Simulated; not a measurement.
LuSb: from pressures at one cell to lattice constants

```cif
data_structure
_symmetry_space_group_name_H-M 'Fm-3m'
_symmetry_Int_Tables_number 225
_cell_length_a 6.0787
_cell_length_b 6.0787
_cell_length_c 6.0787
_cell_angle_alpha 90.000
_cell_angle_beta 90.000
_cell_angle_gamma 90.000
_cell_volume 224.61
loop_
_atom_site_label
_atom_site_type_symbol
_atom_site_symmetry_multiplicity
_atom_site_Wyckoff_symbol
_atom_site_fract_x
_atom_site_fract_y
_atom_site_fract_z
_atom_site_occupancy
Lu1 Lu 4 a 0.00000 0.00000 0.00000 1
Sb1 Sb 4 b 0.50000 0.00000 0.00000 1
```

The runs use the primitive cell with vectors (0.000, 3.039, 3.039), (3.039, 0.000, 3.039), (3.039, 3.039, 0.000) Å, to which the k mesh refers.

The cell is the one relaxed in the Materials Project (mp-516), not relaxed further here; entries there can be hypothetical.

Spin–orbit coupling is left out, though it moves levels of the heavy atoms by tenths of an eV or more.

All-electron LAPW, scalar-relativistic.

Numerical set-up: a Γ-centred 12×12×12 k mesh, Fermi–Dirac smearing of 0.03 eV, basis error target 1 meV/atom, no spin polarisation.

With PBEsol, a Birch–Murnaghan fit over five volumes gives V0 = 26.97 Å³/atom, B0 = 67.6 GPa and B0′ = 3.90. At the listed cell (28.08 Å³/atom) the functionals give these pressures:

```csv
functional,P (GPa)
PBEsol,-2.52
LDA,-4.68
r²SCAN,-0.16
PBE,0.45
```

Question: Taking the stiffness at this cell, B = B0 + B0′P = 57.8 GPa, to hold for all functionals, estimate each one's zero-pressure volume for this shape.

Answer: Murnaghan's form from the cell, V0 = V (1 − B0′P/B)^(−1/B0′), gives LDA 26.17, r²SCAN 28.00, PBE 28.30 Å³/atom, against 26.97 for PBEsol; in length, LDA -1.0 %, r²SCAN +1.3 %, PBE +1.6 % from PBEsol. Each functional's own stiffness differs, by 20 to 30 % at times, and the shifts of volume are uncertain by as much.

Timing: 8 timed runs behind this (inputs of 2 atoms) took 12 to 43 s of wall time each (median 14 s), on one thread (processor not recorded). Launch command: `dft run input.yaml --threads 1 --pin off --max-ram 2048MiB --backend cpu --events-out ev --progress --plain --runs-dir out`. The program was a development build.
